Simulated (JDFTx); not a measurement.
# CsH (Fm-3m) in JDFTx: equation of state

How stiff is CsH in PBEsol, and what volume does it want? The cell is scaled to several volumes.

Program: JDFTx 1.7.0 (patched build). These are calculated values, not measurements. Logs are shortened: lines on timing, memory, paths and dates and some standing lists are left out, and cuts for length are marked. The log counts tension as positive stress, the text compression.

## (1) The crystal as given

The structure is cubic, space group Fm-3m (No. 225). Conventional cell: a = 6.376 Å, b = 6.376 Å, c = 6.376 Å, α = 90.00°, β = 90.00°, γ = 90.00°. Around Cs (site symmetry m-3m) lie 6 H at 3.19 Å. H (site symmetry m-3m) has 6 Cs at 3.19 Å as nearest neighbours.

## (2) Equation of state, PBEsol, 30.46 Å³/atom (volume scaled by 0.94)

CsH.in reads:

```
lattice \
    0.0000000000     5.9014644816     5.9014644816 \
    5.9014644816     0.0000000000     5.9014644816 \
    5.9014644816     5.9014644816     0.0000000000
coords-type Lattice
ion Cs     0.0000000000     0.0000000000     0.0000000000 1
ion H      0.5000000000     0.5000000000     0.5000000000 1

ion-species pseudo/Cs.upf
ion-species pseudo/H.upf
elec-cutoff 36 288
elec-ex-corr gga-PBEsol
kpoint-folding 7 7 7
elec-smearing Fermi 0.0018374661
elec-n-bands 10
electronic-SCF nIterations 100 energyDiffThreshold 1e-09
electronic-minimize nIterations 30 energyDiffThreshold 1e-7
forces-output-coords Cartesian

dump-name run.$VAR
dump End Ecomponents EigStats BandEigs Kpoints Forces Stress
```

Potentials or basis: PseudoDojo-SR-PBEsol-0.4.1-standard with smoothed tails.

Command:

```sh
> jdftx -c 1 -i CsH.in -o CsH.out
```

Output:

```text
*************** JDFTx 1.7.0 (patched build) ***************

Input parsed successfully to the following command list (including defaults):
[... the input with its defaults ...]

---------- Setting up symmetries ----------

Found 48 point-group symmetries of the bravais lattice
Found 48 space-group symmetries with basis
Applied RMS atom displacement 0 bohrs to make symmetries exact.

---------- Initializing the Grid ----------
R =
[            0      5.90146      5.90146  ]
[      5.90146            0      5.90146  ]
[      5.90146      5.90146            0  ]
unit cell volume = 411.064
G =
[  -0.532341   0.532341   0.532341  ]
[   0.532341  -0.532341   0.532341  ]
[   0.532341   0.532341  -0.532341  ]
Minimum fftbox size, Smin = [  64  64  64  ]
Chosen fftbox size, S = [  64  64  64  ]

---------- Initializing tighter grid for wavefunction operations ----------
R =
[            0      5.90146      5.90146  ]
[      5.90146            0      5.90146  ]
[      5.90146      5.90146            0  ]
unit cell volume = 411.064
G =
[  -0.532341   0.532341   0.532341  ]
[   0.532341  -0.532341   0.532341  ]
[   0.532341   0.532341  -0.532341  ]
Minimum fftbox size, Smin = [  48  48  48  ]
Chosen fftbox size, S = [  48  48  48  ]

---------- Exchange Correlation functional ----------
Initalized PBEsol GGA exchange.
Initalized PBEsol GGA correlation.

---------- Setting up pseudopotentials ----------
Width of ionic core gaussian charges (only for fluid interactions / plotting) set to 0

Reading pseudopotential file 'pseudo/Cs.upf':
  'Cs' pseudopotential, 'PBESOL' functional
  Generated using ONCVPSP code by D. R. Hamann
  9 valence electrons, 3 orbitals, 8 projectors, 1001 radial grid points, with lMax = 3
    5S    l: 0   occupation:  2.0   eigenvalue: -0.984456
    5P    l: 1   occupation:  6.0   eigenvalue: -0.497784
    6S    l: 0   occupation:  1.0   eigenvalue: -0.076577
  WARNING: large normalization error in atomic orbital 2s (integral: 0.963582).
  Core radius for overlap checks: 2.04 bohrs.

Reading pseudopotential file 'pseudo/H.upf':
  'H' pseudopotential, 'PBESOL' functional
  Generated using ONCVPSP code by D. R. Hamann
  1 valence electrons, 1 orbitals, 3 projectors, 1001 radial grid points, with lMax = 1
    1S    l: 0   occupation:  1.0   eigenvalue: -0.232696
  Core radius for overlap checks: 0.96 bohrs.

Initialized 2 species with 2 total atoms.

Folded 1 k-points by 7x7x7 to 343 k-points.

---------- Setting up k-points, bands, fillings ----------
Reduced to 20 k-points under symmetry.
Computing the number of bands and number of electrons
Calculating initial fillings.
nElectrons:  10.000000   nBands: 10   nStates: 20

----- Setting up reduced wavefunction bases (one per k-point) -----
average nbasis = 4240.207 , ideal nbasis = 4240.891

---------- Setting up ewald sum ----------
Optimum gaussian width for ewald sums = 2.680343 bohr.
Real space sum over 1331 unit cells with max indices [  5  5  5  ]
Reciprocal space sum over 2197 terms with max indices [  6  6  6  ]

---------- Allocating electronic variables ----------
Initializing wave functions:  linear combination of atomic orbitals
Note: number of bands (10) exceeds available atomic orbitals (6)
Cs pseudo-atom occupations:   s ( 2 1 )  p ( 6 )
H pseudo-atom occupations:   s ( 1 )
	FillingsUpdate:  mu: +0.280782711  nElectrons: 10.000000
LCAOMinimize: Iter:   0  F: -21.0023271056349188  |grad|_K:  5.068e-03  alpha:  1.000e+00
	FillingsUpdate:  mu: +0.264258824  nElectrons: 10.000000
LCAOMinimize: Iter:   1  F: -21.0226108283070872  |grad|_K:  1.081e-04  alpha:  6.898e-01  linmin:  3.659e-01  cgtest: -6.663e-01
	FillingsUpdate:  mu: +0.264143791  nElectrons: 10.000000
[... 4 lines of inner loops ...]
LCAOMinimize: Iter:   4  F: -21.0226198584923303  |grad|_K:  1.374e-07  alpha:  9.634e-01  linmin:  2.601e-04  cgtest: -5.173e-03
	FillingsUpdate:  mu: +0.264302426  nElectrons: 10.000000
LCAOMinimize: Iter:   5  F: -21.0226198585086728  |grad|_K:  2.425e-08  alpha:  8.789e-01  linmin:  1.980e-02  cgtest: -9.617e-02
LCAOMinimize: Converged (|Delta F|<1.000000e-06 for 2 iters).

-------- Electronic minimization -----------
Will mix electronic density at each iteration.
	FillingsUpdate:  mu: +0.264302426  nElectrons: 10.000000
	FillingsUpdate:  mu: +0.191725229  nElectrons: 10.000000
SCF: Cycle:  0   F: -21.049438229717726   dF: -2.682e-02   |Residual|: 6.871e-02   |deigs|: 2.544e-01
	FillingsUpdate:  mu: +0.182413063  nElectrons: 10.000000
SCF: Cycle:  1   F: -21.052692831951411   dF: -3.255e-03   |Residual|: 2.564e-02   |deigs|: 1.005e-02
	FillingsUpdate:  mu: +0.177438351  nElectrons: 10.000000
SCF: Cycle:  2   F: -21.053303432253230   dF: -6.106e-04   |Residual|: 3.967e-03   |deigs|: 3.545e-03
	FillingsUpdate:  mu: +0.177513395  nElectrons: 10.000000
SCF: Cycle:  3   F: -21.053326326776332   dF: -2.289e-05   |Residual|: 1.330e-03   |deigs|: 7.421e-04
	FillingsUpdate:  mu: +0.177228288  nElectrons: 10.000000
SCF: Cycle:  4   F: -21.053339906545776   dF: -1.358e-05   |Residual|: 3.463e-04   |deigs|: 3.774e-04
	FillingsUpdate:  mu: +0.177237328  nElectrons: 10.000000
SCF: Cycle:  5   F: -21.053346261442037   dF: -6.355e-06   |Residual|: 1.162e-04   |deigs|: 2.331e-04
	FillingsUpdate:  mu: +0.177230935  nElectrons: 10.000000
SCF: Cycle:  6   F: -21.053349395889356   dF: -3.134e-06   |Residual|: 5.890e-05   |deigs|: 1.991e-04
	FillingsUpdate:  mu: +0.177233063  nElectrons: 10.000000
SCF: Cycle:  7   F: -21.053351004114607   dF: -1.608e-06   |Residual|: 5.218e-05   |deigs|: 1.690e-04
	FillingsUpdate:  mu: +0.177231148  nElectrons: 10.000000
SCF: Cycle:  8   F: -21.053351954586368   dF: -9.505e-07   |Residual|: 6.067e-05   |deigs|: 1.546e-04
	FillingsUpdate:  mu: +0.177232015  nElectrons: 10.000000
SCF: Cycle:  9   F: -21.053352475668287   dF: -5.211e-07   |Residual|: 1.016e-04   |deigs|: 1.447e-04
	FillingsUpdate:  mu: +0.177228809  nElectrons: 10.000000
SCF: Cycle: 10   F: -21.053352751699780   dF: -2.760e-07   |Residual|: 9.330e-05   |deigs|: 1.331e-04
	FillingsUpdate:  mu: +0.177226649  nElectrons: 10.000000
SCF: Cycle: 11   F: -21.053352898366064   dF: -1.467e-07   |Residual|: 9.194e-05   |deigs|: 1.257e-04
	FillingsUpdate:  mu: +0.177225947  nElectrons: 10.000000
SCF: Cycle: 12   F: -21.053352981747853   dF: -8.338e-08   |Residual|: 9.085e-05   |deigs|: 1.133e-04
	FillingsUpdate:  mu: +0.177225568  nElectrons: 10.000000
SCF: Cycle: 13   F: -21.053353031097465   dF: -4.935e-08   |Residual|: 9.681e-05   |deigs|: 9.479e-05
	FillingsUpdate:  mu: +0.177222902  nElectrons: 10.000000
SCF: Cycle: 14   F: -21.053353058685719   dF: -2.759e-08   |Residual|: 7.063e-05   |deigs|: 7.931e-05
	FillingsUpdate:  mu: +0.177220316  nElectrons: 10.000000
SCF: Cycle: 15   F: -21.053353075079556   dF: -1.639e-08   |Residual|: 4.685e-05   |deigs|: 5.747e-05
	FillingsUpdate:  mu: +0.177220978  nElectrons: 10.000000
SCF: Cycle: 16   F: -21.053353082475141   dF: -7.396e-09   |Residual|: 5.817e-05   |deigs|: 6.064e-05
	FillingsUpdate:  mu: +0.177217255  nElectrons: 10.000000
SCF: Cycle: 17   F: -21.053353089813626   dF: -7.338e-09   |Residual|: 1.621e-05   |deigs|: 5.488e-05
	FillingsUpdate:  mu: +0.177218160  nElectrons: 10.000000
SCF: Cycle: 18   F: -21.053353092596350   dF: -2.783e-09   |Residual|: 1.122e-05   |deigs|: 1.936e-05
	FillingsUpdate:  mu: +0.177218435  nElectrons: 10.000000
SCF: Cycle: 19   F: -21.053353094694376   dF: -2.098e-09   |Residual|: 2.078e-05   |deigs|: 3.474e-05
	FillingsUpdate:  mu: +0.177217204  nElectrons: 10.000000
SCF: Cycle: 20   F: -21.053353096046504   dF: -1.352e-09   |Residual|: 8.925e-06   |deigs|: 1.874e-05
	FillingsUpdate:  mu: +0.177216338  nElectrons: 10.000000
SCF: Cycle: 21   F: -21.053353096899134   dF: -8.526e-10   |Residual|: 1.876e-06   |deigs|: 4.415e-05
	FillingsUpdate:  mu: +0.177216301  nElectrons: 10.000000
SCF: Cycle: 22   F: -21.053353097384981   dF: -4.858e-10   |Residual|: 1.366e-06   |deigs|: 2.454e-05
SCF: Converged (|Delta E|<1.000000e-09 for 2 iters).

Setting wave functions to eigenvectors of Hamiltonian

# Stress tensor in Cartesian coordinates [Eh/a0^3]:
[ -5.48878e-07            0            0  ]
[            0 -5.48878e-07            0  ]
[            0            0 -5.48878e-07  ]

# Ionic positions in lattice coordinates:
ion Cs   0.000000000000000   0.000000000000000   0.000000000000000 1
ion H   0.500000000000000   0.500000000000000   0.500000000000000 1

# Forces in Cartesian coordinates:
force Cs   0.000000000000000   0.000000000000000  -0.000000000000000 1
force H  -0.000000000000000   0.000000000000000  -0.000000000000000 1

# Energy components:
   Eewald =      -16.7574456830985561
       EH =        3.0383813994991646
     Eloc =      -11.9948330443386073
      Enl =        3.2510239140096449
      Exc =       -7.1851958515650374
 Exc_core =        2.9057382638289138
       KE =        5.6889779042798363
-------------------------------------
     Etot =      -21.0533530973846439
       TS =        0.0000000000003358
-------------------------------------
        F =      -21.0533530973849814

IonicMinimize: Iter:   0  F: -21.053353097384981  |grad|_K:  7.924e-42
IonicMinimize: Converged (|grad|_K<1.000000e-04).

#--- Lowdin population analysis ---
# oxidation-state Cs +0.685
# oxidation-state H -0.603

Dumping 'run.eigStats' ...
	eMin: -0.651076 at state 0 ( [ +0.000000 +0.000000 +0.000000 ] spin 0 )
	HOMO: +0.133997 at state 3 ( [ +0.000000 +0.000000 +0.428571 ] spin 0 )
	mu  : +0.177216
	LUMO: +0.219994 at state 3 ( [ +0.000000 +0.000000 +0.428571 ] spin 0 )
	eMax: +0.463427 at state 15 ( [ +0.000000 +0.428571 -0.428571 ] spin 0 )
	HOMO-LUMO gap: +0.085996
	Optical gap  : +0.085996 at state 3 ( [ +0.000000 +0.000000 +0.428571 ] spin 0 )
Done!
[note: mu as printed may lie anywhere between the filled and the empty levels]
```

It took 77 s on 1 thread of Arm Neoverse V2, shared host; peak memory 0.14 GiB.

What came out:

- Free energy: -572.8909 eV
- Pressure: 0.0 GPa
- Band gap on the k mesh: 2.34 eV, direct
- Loewdin charges: Cs +0.69; H -0.60 e

Caveat: spin-orbit coupling is left out, which moves the levels of the heavy elements; an odd mesh through Γ misses points on the zone boundary, where band edges often lie.

## (3) Equation of state, PBEsol, 31.10 Å³/atom (volume scaled by 0.96)

CsH.in, as its differences from that of step 2:

```diff
@@ -1,5 +1,5 @@
 lattice \
-    0.0000000000     5.9014644816     5.9014644816 \
-    5.9014644816     0.0000000000     5.9014644816 \
-    5.9014644816     5.9014644816     0.0000000000
+    0.0000000000     5.9430254599     5.9430254599 \
+    5.9430254599     0.0000000000     5.9430254599 \
+    5.9430254599     5.9430254599     0.0000000000
 coords-type Lattice
@@ -20,2 +20,2 @@
 dump-name run.$VAR
-dump End Ecomponents EigStats BandEigs Kpoints Forces Stress
+dump End Ecomponents EigStats BandEigs Kpoints Forces Stress ElecDensity Dtot KEdensity
```

Potentials or basis: PseudoDojo-SR-PBEsol-0.4.1-standard with smoothed tails.

Command:

```sh
> jdftx -c 1 -i CsH.in -o CsH.out
```

It took 86 s on 1 thread of Arm Neoverse V2, shared host; peak memory 0.16 GiB.

It converged, with:

| Quantity | Value |
| --- | --- |
| Free energy | -572.8903 eV |
| Pressure | -0.2 GPa |
| Band gap on the k mesh | 2.37 eV, direct |
| Loewdin charges | Cs +0.68; H -0.60 e |

Caveat: spin-orbit coupling is left out, which moves the levels of the heavy elements; an odd mesh through Γ misses points on the zone boundary, where band edges often lie.

## (4) Equation of state, PBEsol, 31.75 Å³/atom (volume scaled by 0.98)

CsH.in, as its differences from that of step 3:

```diff
@@ -1,5 +1,5 @@
 lattice \
-    0.0000000000     5.9430254599     5.9430254599 \
-    5.9430254599     0.0000000000     5.9430254599 \
-    5.9430254599     5.9430254599     0.0000000000
+    0.0000000000     5.9840131377     5.9840131377 \
+    5.9840131377     0.0000000000     5.9840131377 \
+    5.9840131377     5.9840131377     0.0000000000
 coords-type Lattice
```

Command:

```sh
> jdftx -c 1 -i CsH.in -o CsH.out
```

Run time: 82 s. Hardware: 1 thread of Arm Neoverse V2, shared host; peak memory 0.17 GiB.

The run converged. Its results:

| Quantity | Value |
| --- | --- |
| Free energy | -572.8880 eV |
| Pressure | -0.4 GPa |
| Band gap on the k mesh | 2.39 eV, direct |
| Loewdin charges | Cs +0.68; H -0.60 e |

Caveat: spin-orbit coupling is left out, which moves the levels of the heavy elements; an odd mesh through Γ misses points on the zone boundary, where band edges often lie.

## (5) Equation of state, PBEsol, 32.40 Å³/atom

CsH.in, as its differences from that of step 4:

```diff
@@ -1,5 +1,5 @@
 lattice \
-    0.0000000000     5.9840131377     5.9840131377 \
-    5.9840131377     0.0000000000     5.9840131377 \
-    5.9840131377     5.9840131377     0.0000000000
+    0.0000000000     6.0244468853     6.0244468853 \
+    6.0244468853     0.0000000000     6.0244468853 \
+    6.0244468853     6.0244468853     0.0000000000
 coords-type Lattice
```

Command:

```sh
> jdftx -c 1 -i CsH.in -o CsH.out
```

Run time: 94 s. Hardware: 1 thread of Arm Neoverse V2, shared host; peak memory 0.16 GiB.

Results (log left out):

| Quantity | Value |
| --- | --- |
| Free energy | -572.8843 eV |
| Pressure | -0.5 GPa |
| Band gap on the k mesh | 2.41 eV, direct |
| Loewdin charges | Cs +0.68; H -0.60 e |

Caveat: spin-orbit coupling is left out, which moves the levels of the heavy elements; an odd mesh through Γ misses points on the zone boundary, where band edges often lie.

## (6) Equation of state, PBEsol, 33.05 Å³/atom (volume scaled by 1.02)

CsH.in, as its differences from that of step 5:

```diff
@@ -1,5 +1,5 @@
 lattice \
-    0.0000000000     6.0244468853     6.0244468853 \
-    6.0244468853     0.0000000000     6.0244468853 \
-    6.0244468853     6.0244468853     0.0000000000
+    0.0000000000     6.0643450473     6.0643450473 \
+    6.0643450473     0.0000000000     6.0643450473 \
+    6.0643450473     6.0643450473     0.0000000000
 coords-type Lattice
```

Potentials or basis: PseudoDojo-SR-PBEsol-0.4.1-standard with smoothed tails.

Command:

```sh
> jdftx -c 1 -i CsH.in -o CsH.out
```

Run time: 84 s. Hardware: 1 thread of Arm Neoverse V2, shared host; peak memory 0.17 GiB.

It converged, with:

```yaml
Free_energy: -572.8794 eV
Pressure: -0.7 GPa
Band_gap_on_the_k_mesh: 2.43 eV, direct
Loewdin_charges: Cs +0.67; H -0.59 e
```

Caveat: spin-orbit coupling is left out, which moves the levels of the heavy elements; an odd mesh through Γ misses points on the zone boundary, where band edges often lie.

## (7) Equation of state, PBEsol, 33.70 Å³/atom (volume scaled by 1.04)

CsH.in, as its differences from that of step 6:

```diff
@@ -1,5 +1,5 @@
 lattice \
-    0.0000000000     6.0643450473     6.0643450473 \
-    6.0643450473     0.0000000000     6.0643450473 \
-    6.0643450473     6.0643450473     0.0000000000
+    0.0000000000     6.1037250147     6.1037250147 \
+    6.1037250147     0.0000000000     6.1037250147 \
+    6.1037250147     6.1037250147     0.0000000000
 coords-type Lattice
```

Command:

```sh
> jdftx -c 1 -i CsH.in -o CsH.out
```

It took 90 s on 1 thread of Arm Neoverse V2, shared host; peak memory 0.16 GiB.

Results (log left out):

```
Free energy            : -572.8732 eV
Pressure               : -0.8 GPa
Band gap on the k mesh : 2.45 eV, direct
Loewdin charges        : Cs +0.67; H -0.59 e
```

Caveat: spin-orbit coupling is left out, which moves the levels of the heavy elements; an odd mesh through Γ misses points on the zone boundary, where band edges often lie.

## (8) Equation of state, PBEsol, 34.34 Å³/atom (volume scaled by 1.06)

CsH.in, as its differences from that of step 7:

```diff
@@ -1,5 +1,5 @@
 lattice \
-    0.0000000000     6.1037250147     6.1037250147 \
-    6.1037250147     0.0000000000     6.1037250147 \
-    6.1037250147     6.1037250147     0.0000000000
+    0.0000000000     6.1426032923     6.1426032923 \
+    6.1426032923     0.0000000000     6.1426032923 \
+    6.1426032923     6.1426032923     0.0000000000
 coords-type Lattice
```

Command:

```sh
> jdftx -c 1 -i CsH.in -o CsH.out
```

It took 82 s on 1 thread of Arm Neoverse V2, shared host; peak memory 0.17 GiB.

Results (log left out):

- Free energy: -572.8660 eV
- Pressure: -1.0 GPa
- Band gap on the k mesh: 2.46 eV, direct
- Loewdin charges: Cs +0.67; H -0.59 e

Caveat: spin-orbit coupling is left out, which moves the levels of the heavy elements; an odd mesh through Γ misses points on the zone boundary, where band edges often lie.

## (9) Equation of state, PBEsol

Potentials or basis: PseudoDojo-SR-PBEsol-0.4.1-standard with smoothed tails.

No new run: the results of the series are fitted here.

What came out:

| Property | Result |
| --- | --- |
| Equilibrium volume | 30.53 Å³/atom (rough: see the caveat) |
| Bulk modulus | 10.1 GPa (rough) |

Energy against volume, from the lowest point:
| volume (Å³/atom) | energy (meV/atom) |
| --- | --- |
| 30.457 | 0.00 |
| 31.105 | 0.33 |
| 31.753 | 1.45 |
| 32.401 | 3.29 |
| 33.049 | 5.78 |
| 33.697 | 8.86 |
| 34.345 | 12.47 |

Caveat: the minimum lies near or beyond the end of the volumes run. The run has no spin-orbit coupling, so splittings on Cs are missing.
